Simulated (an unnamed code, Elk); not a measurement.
## Mg K-edge absorption of MgTl

```
Mg Tl
1.0
     3.63780    0.00000    0.00000
     0.00000    3.63780    0.00000
     0.00000    0.00000    3.63780
Mg Tl
1 1
Direct
  0.00000 0.00000 0.00000
  0.50000 0.50000 0.50000
```

Atoms are numbered in the order listed.

The conventional cell has a = 3.638 Å, b = 3.638 Å, c = 3.638 Å, α = 90.00°, β = 90.00°, γ = 90.00°. Around Mg (atom 1) lie 8 Tl at 3.15 Å. Tl (atom 2) is surrounded by 8 Mg at 3.15 Å.

Structure from Materials Project entry mp-11498 (possibly hypothetical), not relaxed further.

Spin–orbit coupling is left out, though it moves levels of the heavy atoms by tenths of an eV or more.

Method: DFT, PBE, all-electron APW+lo, Dirac cores, scalar-relativistic bands (Elk 11.2.3 with local patches).

Numerical set-up: a Γ-centred 8×8×8 k mesh, Fermi–Dirac smearing of 0.272 eV, R·Kmax = 8 on the mean sphere radius, lmax = 10, no spin polarisation; Elk's stock basis has no local orbital for empty d or f shells, so empty levels can lie too high; the unnamed code's LAPW agrees with Elk's plain run of this crystal in finding no gap (where the two part, Elk's levels and gaps are left out).

The Mg 1s shell is put among the bands by a local orbital, and Im ε is summed over dipole transitions between independent particles: no core hole and no many-body shifts, Lorentzian width 0.27 eV, then smoothed by a Gaussian of σ = 0.45 eV. The mean is that of the xx, yy and zz components. Energies count from the threshold (the core level to the lowest empty state), 1256 eV on the Kohn–Sham scale; measured edges lie higher. Heights depend on the basis, and the smearing of the occupations adds weight just under the threshold. Peak positions grow less certain, by 1 to 2 eV, past some 12 eV over an onset, and fine ripples come from the finite k mesh.

Intensity scaled to 100 at the maximum of the mean:

```
E − threshold (eV)  mean
              -1.5     3
              -0.5     8
               0.4    19
               1.4    29
               2.3    39
               3.3    45
               4.3    45
               5.2    51
               6.2    52
               7.1    68
               8.1    97
               9.0    97
              10.0    77
              10.9    62
              11.9    53
              12.8    48
              13.8    48
              14.7    47
              15.7    40
              16.6    36
              17.6    32
```

(1) List the distinct peaks of the mean spectrum (prominence of 5 units or more within this range), on the full energy grid.

## Answers

(1) 8.5 eV (100).

Wall times with 2 atoms in the input: unnamed code, 22 s, on one thread (processor not recorded). The unnamed code was a development build.
